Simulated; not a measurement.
A plane-wave DFT run (scalar-relativistic PAW potentials unless the input names others): input and command.

```yaml
crystal:
  lattice:
    - [8.0446881815, 0.0, 0.0]
    - [-4.0223440907, 6.9669043307, 0.0]
    - [0.0, 0.0, 6.4863962434]
  atoms:
    - { symbol: Hf, position: [0.0, 0.0, 0.0] }
    - { symbol: Hf, position: [0.0, 0.0, 0.5] }
    - { symbol: I, position: [0.2990578338, 0.0, 0.25] }
    - { symbol: I, position: [0.7009421662, 0.0, 0.75] }
    - { symbol: I, position: [0.0, 0.2990578338, 0.25] }
    - { symbol: I, position: [0.2990578338, 0.2990578338, 0.75] }
    - { symbol: I, position: [0.0, 0.7009421662, 0.75] }
    - { symbol: I, position: [0.7009421662, 0.7009421662, 0.25] }
kpoints:
  mp_grid: { grid: [6, 6, 6] }
hamiltonian:
  xc: lda
scf:
  occupations: { method: fermi_dirac, width: 0.005 }
output:
  forces: true
  eigenvalues: true
  stress: true
```

```bash
dft run input.yaml --threads 1 --pin off --max-ram 2560MiB --backend cpu --events-out ev --progress --plain --runs-dir out
```

Abridged log:
```
Pseudopotentials: kind: paw
Pseudopotential: Hf, paw, valence charge 26, recommended cutoff 420 eV (normal)
Pseudopotential: I, paw, valence charge 17, recommended cutoff 420 eV (normal)
Functional definition: SPW92
Crystal: 8 atoms, lattice volume = 363.540 Å³
Basis set: ecut = 420 eV, 7155 PW (Γ)
Bands: 93, of which v1, the nominal top of the filled ones, is band 77 counted from 1 (76 counted from 0)
Symmetry: 24 space group operations
Space group: P63/mcm (ITA 193), of the structure as read, at distance tolerance 7.1e-5 Å
k-points: 28 of 216
Initial density: superposition of atomic densities (neutral atoms: chi_scale 0, normalization atom), corrected by the library's trained network
Initial wavefunctions: pseudopotential atomic-orbital guess
Functional: x = slater, c = lda
SCF iter   1: F=—  HF=-75095.218519 eV  |F-HF|=—  |Δ(HF+E_count)|=         —  Δρ=4.66e-3  dr2=5.34e-2  ethr=1.77e-3  ⟨swp⟩=6.4  Hψ=9625  notcnv=0  defer=88
SCF iter   2: F=—  HF=-75095.211276 eV  |F-HF|=—  |Δ(HF+E_count)|=   7.24e-3  Δρ=1.57e-3  dr2=2.18e-2  ethr=3.47e-5  ⟨swp⟩=3.4  Hψ=5029  notcnv=0  defer=276
SCF iter   3: F=—  HF=-75095.210041 eV  |F-HF|=—  |Δ(HF+E_count)|=   1.24e-3  Δρ=1.24e-3  dr2=1.69e-2  ethr=1.41e-5  ⟨swp⟩=2.8  Hψ=4422  notcnv=0  defer=276
SCF iter   4: F=—  HF=-75095.207409 eV  |F-HF|=—  |Δ(HF+E_count)|=   2.63e-3  Δρ=8.78e-4  dr2=6.36e-3  ethr=1.09e-5  ⟨swp⟩=2.8  Hψ=4507  notcnv=0  defer=276
SCF iter   5: F=—  HF=-75095.206825 eV  |F-HF|=—  |Δ(HF+E_count)|=   5.83e-4  Δρ=5.91e-4  dr2=3.06e-3  ethr=4.13e-6  ⟨swp⟩=2.4  Hψ=4679  notcnv=0  defer=276
SCF iter   6: F=—  HF=-75095.205925 eV  |F-HF|=—  |Δ(HF+E_count)|=   9.01e-4  Δρ=2.02e-4  dr2=5.16e-4  ethr=1.99e-6  ⟨swp⟩=3.0  Hψ=3933  notcnv=0  defer=276
SCF iter   7: F=—  HF=-75095.205845 eV  |F-HF|=—  |Δ(HF+E_count)|=   8.01e-5  Δρ=5.59e-5  dr2=2.78e-5  ethr=3.35e-7  ⟨swp⟩=2.1  Hψ=3018  notcnv=0  defer=276
SCF iter   8: F=—  HF=-75095.205954 eV  |F-HF|=—  |Δ(HF+E_count)|=   1.10e-4  Δρ=1.64e-5  dr2=1.65e-6  ethr=1.80e-8  ⟨swp⟩=2.0  Hψ=3347  notcnv=0  defer=276
SCF iter   9: F=—  HF=-75095.205954 eV  |F-HF|=—  |Δ(HF+E_count)|=   3.50e-8  Δρ=5.19e-6  dr2=1.53e-7  ethr=1.07e-9  ⟨swp⟩=2.0  Hψ=4426  notcnv=0  defer=276
SCF iter  10: F=-75095.205955 eV  HF=-75095.205955 eV  |F-HF|=9.02e-10  |Δ(HF+E_count)|=   4.98e-8  Δρ=1.12e-6  dr2=6.63e-9  ethr=6.49e-11  ⟨swp⟩=13.2  Hψ=12373  notcnv=0
SCF 1 converged in 10 iterations: F = -75095.205955 eV  dr2 = 6.63e-9
SCF converged after 10 iterations
Free energy (F): -75095.205955 eV
Harris-Foulkes:  -75095.205955 eV  (|F-HF|=9.02e-10)
Internal energy: -75095.205063 eV  (E = F + TS)
E sigma→0 (E₀):  -75095.205509 eV
Entropy (-TS):   -0.000892 eV (-0.111 meV/atom)
Fermi energy:    6.555641 eV
--- Forces (eV/Å), atoms counted from 1 ---
  atom   1  Hf     0.00000000     0.00000000     0.00000000
  atom   2  Hf     0.00000000     0.00000000     0.00000000
  atom   3  I     -0.48527059     0.00000000     0.00000000
  atom   4  I      0.48527059     0.00000000     0.00000000
  atom   5  I      0.24263530    -0.42025666     0.00000000
  atom   6  I     -0.24263530    -0.42025666     0.00000000
  atom   7  I     -0.24263530     0.42025666     0.00000000
  atom   8  I      0.24263530     0.42025666     0.00000000
--- Stress (GPa, compression-positive) ---
       -2.431706       0.000000       0.000000
        0.000000      -2.431706       0.000000
        0.000000       0.000000      -2.956870
  P = ⅓ Tr σ = -2.6068 GPa (-26.068 kbar)
```

Apart from outputs, empty bands and the relaxation, which only the reference makes, the input differs from a reference run on usual settings in scf.occupations.method: "gaussian" → "fermi_dirac"; scf.occupations.width: 0.1 → 0.005; hamiltonian.xc: "pbe" → "lda"; basis.ecutwfc: 420 → not typed. The reference, at the same geometry, ended its own course with pressure 0.02 GPa, largest force 0.004 eV/Å, no gap on the mesh. This run converged in 10 SCF iterations with a total energy on another zero, pressure -2.61 GPa, largest force 0.485 eV/Å, no gap on the mesh. Its k mesh, for so narrow a smearing in a metal, is looser than usual. The Hamiltonian differs as well, so the change in the result can't be put down to that alone.

Time: 56 s on 1 thread of Intel(R) Xeon(R) Platinum 8259CL CPU @ 2.50GHz (Skylake/Cascade Lake), on a shared host, peak memory 1 GiB.